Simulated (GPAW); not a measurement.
## TiCd in GPAW: convergence with density grid spacing (A)

Input of the first run (density grid spacing (A) 0.24); the others differ in this setting and in those tied to it:

File run.py:

```python
from ase.dft.bandgap import bandgap
from ase.io import read, write
from ase.units import GPa
from gpaw import GPAW, PW

atoms = read('TiCd.xyz')

calc = GPAW(mode=PW(600),
            h=0.24,
            xc='PBE',
            kpts={'size': (6, 6, 2), 'gamma': True},
            occupations={'name': 'fermi-dirac', 'width': 0.05},
            nbands=41,
            convergence={'density': 1e-05, 'energy': 1e-05},
            maxiter=100,
            txt='gpaw.txt')
atoms.calc = calc
energy = atoms.get_potential_energy()
forces = atoms.get_forces()
stress = atoms.get_stress()
calc.write('gs.gpw')
write('result.traj', atoms)
print(f'Energy: {energy:.6f} eV')
print('Forces (eV/A):')
print(forces.round(4))
print('Stress (GPa):', (stress / GPa).round(3))
print('Fermi level:', round(calc.get_fermi_level(), 4), 'eV')
print(f'Gap: {bandgap(calc)[0]:.4f} eV, direct: {bandgap(calc, direct=True)[0]:.4f} eV')
```

Contents of TiCd.xyz:

```xyz
4
Lattice="2.9040000000 0.0000000000 0.0000000000 0.0000000000 2.9040000000 0.0000000000 0.0000000000 0.0000000000 8.9540000000" Properties=species:S:1:pos:R:3 pbc="T T T"
Cd     1.4520000000      0.0000000000      7.7899800000
Cd     0.0000000000      1.4520000000      1.1640200000
Ti     1.4520000000      0.0000000000      3.5099680000
Ti     0.0000000000      1.4520000000      5.4440320000
```

Potentials or basis: GPAW PAW data sets (gpaw-data 1.2.1), pw.

The run is started by

```console
$ OMP_NUM_THREADS=1 python run.py
```

Hardware: 1 thread of Intel(R) Xeon(R) Platinum 8559C (Emerald Rapids) (shared host).

Task: The values tried are 0.24, 0.2, 0.17, 0.15, 0.13, 0.11, 0.09, loosest first. From which on does the largest force stay within 0.005 eV/Å of the tightest run that finished?

Result: From 0.2 on.

```tsv
density grid spacing (A)	energy less the tightest run, at zero smearing (meV/atom)	pressure (GPa)	largest force (eV/Å)	SCF cycles	CPU time (s)	peak memory (GiB)
0.24	0.24	0.73	0.260	12	21	0.19
0.2	0.08	0.79	0.254	12	22	0.2
0.17	0.06	0.78	0.255	12	32	0.21
0.15	0.04	0.78	0.254	12	29	0.23
0.13	0.01	0.78	0.255	12	50	0.28
0.11	0.01	0.78	0.255	12	78	0.34
0.09	0.00	0.78	0.255	12	140	0.53
```

Against the tightest run, the energy stays within 1 meV/atom from 0.24 on; the pressure stays within 0.1 GPa from 0.24 on. The tightest run that finished is the yardstick and may itself not be fully converged.

Caveat, for the tightest run too: the k mesh is coarse (spacing up to 0.36 Å⁻¹), so the values aren't converged.
